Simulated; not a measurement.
CsI (Fm-3m) from a database structure, relaxed with r2SCAN. The symmetry is Fm-3m (No. 225, cubic); a = 7.786 Å in the conventional setting, 58.99 Å³ an atom. Cs has 6 I at 3.89 Å; I has 6 Cs at 3.89 Å. The runs used a cell of 8 atoms, 4 times the primitive one, so meshes, points and the kind of gap refer to a folded zone.

```cif
data_structure
_symmetry_space_group_name_H-M 'Fm-3m'
_symmetry_Int_Tables_number 225
_cell_length_a 7.7857
_cell_length_b 7.7857
_cell_length_c 7.7857
_cell_angle_alpha 90.000
_cell_angle_beta 90.000
_cell_angle_gamma 90.000
_cell_volume 471.95
loop_
_atom_site_label
_atom_site_type_symbol
_atom_site_symmetry_multiplicity
_atom_site_Wyckoff_symbol
_atom_site_fract_x
_atom_site_fract_y
_atom_site_fract_z
_atom_site_occupancy
Cs1 Cs 4 a 0.00000 0.50000 0.50000 1
I1 I 4 b 0.00000 0.00000 0.50000 1
```

3 runs of a plane-wave code on this cell differ in the functional (and in the settings that go with it). Levels are in eV from each run's valence top; v1 is the last filled band, c1 the first empty one.

Run A, mean stress 0.0 GPa (compression positive):
```tsv
point	v5	v3	v1	c1	c2	c3
Γ	-0.10	0.00	0.00	4.48	4.86	6.17
X	-0.16	-0.10	-0.10	4.86	4.86	6.21
S	-0.32	-0.22	-0.22	6.13	6.13	6.13
Y	-0.32	-0.06	-0.06	5.36	5.36	5.52
```

Run B, mean stress +0.2 GPa (compression positive):
```tsv
point	v5	v3	v1	c1	c2	c3
Γ	-0.10	0.00	0.00	3.93	4.49	5.68
X	-0.16	-0.10	-0.10	4.49	4.49	5.74
S	-0.33	-0.22	-0.22	5.71	5.71	5.71
Y	-0.33	-0.06	-0.06	4.93	4.93	4.95
```

Run C, mean stress +0.1 GPa (compression positive):
```tsv
point	v5	v3	v1	c1	c2	c3
Γ	-0.10	0.00	0.00	4.89	5.42	6.70
X	-0.17	-0.10	-0.10	5.42	5.42	6.74
S	-0.34	-0.23	-0.23	6.70	6.70	6.70
Y	-0.34	-0.07	-0.07	5.91	5.91	5.93
```

Question: Match the runs to PBE, r2SCAN, HSE06.

Answer: A is r2SCAN, B is PBE, C is HSE06. In order of the gap: PBE 3.93, r2SCAN 4.48, HSE06 4.89 eV.

The values are computed, spin-unpolarised, and not measurements.

No spin-orbit coupling is included; it can move band edges with weight on the heavy atoms by tenths of an eV.

The stress of a hybrid is loosely converged in these runs.

The meshes of the hybrids are coarse, so their gaps aren't converged to the digits shown.

Wall times with 8 atoms in the input: PBE relaxation, 26 s; PBE band structure, 29 s; r2SCAN single point, 29 s; r2SCAN relaxation, 71 s; HSE06 single point, 6 min. They ran on 4 threads of Arm Neoverse V2. Launch command: `dft run input.yaml --threads 4 --pin off --max-ram 5529MiB --backend cpu --events-out ev --progress --plain --runs-dir out`. The times give a sense of scale, and aren't a controlled comparison. The hosts were shared, so the times are rough. The program was a development build.
